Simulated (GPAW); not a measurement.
Runs of GPAW 26.7.0 on TiW. The structure is orthorhombic, space group Cmmm (No. 65). The conventional cell has a = 3.187 Å, b = 4.509 Å, c = 4.468 Å, α = 90.00°, β = 90.00°, γ = 90.00°. W (site symmetry mmm) is surrounded by 4 Ti at 2.74 Å and 4 W at 2.76 Å. Ti (site symmetry mmm) is surrounded by 4 W at 2.74 Å and 4 Ti at 2.76 Å. The cell comes from a database or a generator and needn't be the stable form of this composition.

```tsv
task	level	potentials or basis	cell	k mesh	optimizer	fmax	max steps	convergence	band path	gap on the mesh (eV)	pressure (GPa)	relaxed volume (Å³/atom)
relaxation of cell and atoms	PBEsol+D3(BJ)	PAW data sets generated in the run's folder for this functional, pw	relaxed	7 × 7 × 5	BFGS	0.02 eV/Å	60	density=1e-05 forces=0.0001	-	none	0.0	15.07
relaxation of cell and atoms	PBEsol+D3(BJ)+ATM	PAW data sets generated in the run's folder for this functional, pw	relaxed	7 × 7 × 5	BFGS	0.02 eV/Å	60	density=1e-05 forces=0.0001	-	none	0.0	(b)
relaxation of cell and atoms	PBEsol+D4	PAW data sets generated in the run's folder for this functional, pw	relaxed	7 × 7 × 5	BFGS	0.02 eV/Å	60	density=1e-05 forces=0.0001	-	none	0.0	15.44
band structure	LDA	the program's PAW data sets (release 1.2.1) made for this functional, pw	as given	8 × 8 × 5	-	-	-	-	GXSRAZGYX1A1TY,ZT	-	-10.9	-
single point	PBEsol	PAW data sets generated in the run's folder for this functional, pw	as given	10 × 10 × 6	-	-	-	-	-	none	-5.4	-
relaxation of cell and atoms	PBEsol+D3	PAW data sets generated in the run's folder for this functional, pw	relaxed	7 × 7 × 5	BFGS	0.02 eV/Å	60	density=1e-05 forces=0.0001	-	none	0.0	(a)
relaxation of cell and atoms	PBEsol	PAW data sets generated in the run's folder for this functional, pw	relaxed	7 × 7 × 5	BFGS	0.02 eV/Å	60	density=1e-05 forces=0.0001	-	none	-0.1	15.64
```

Alike in all rows: no spin polarisation; cutoff (eV) 600; smearing fermi-dirac 0.05 eV.

Task: Estimate the missing entries.

Result: (a) 15.20; (b) 15.18.

Caveats: the real-space grid changes only in steps as the cell moves (some runs); pairwise dispersion overbinds metals, which lowers pressure and volume (some runs).

A k mesh can miss the band edges, and the runs leave out spin-orbit coupling on W.

A gap of «none» marks a metal or a gap under the smearing width.

Not every run made on this cell is shown here.

Time and hardware: 7 timed runs behind this (inputs of 2 atoms) took 44 s to 2.2 min of wall time each (median 2 min), on one thread of Arm Neoverse V2. For example: LDA band structure, 44 s; PBEsol single point, 54 s; PBEsol cell relaxation, 88 s; PBEsol+D4 cell relaxation, 2 min; PBEsol+D3 cell relaxation, 2.1 min; PBEsol+D3(BJ) cell relaxation, 2.1 min. Each time covers all that its run computed. The hosts were shared with other jobs.
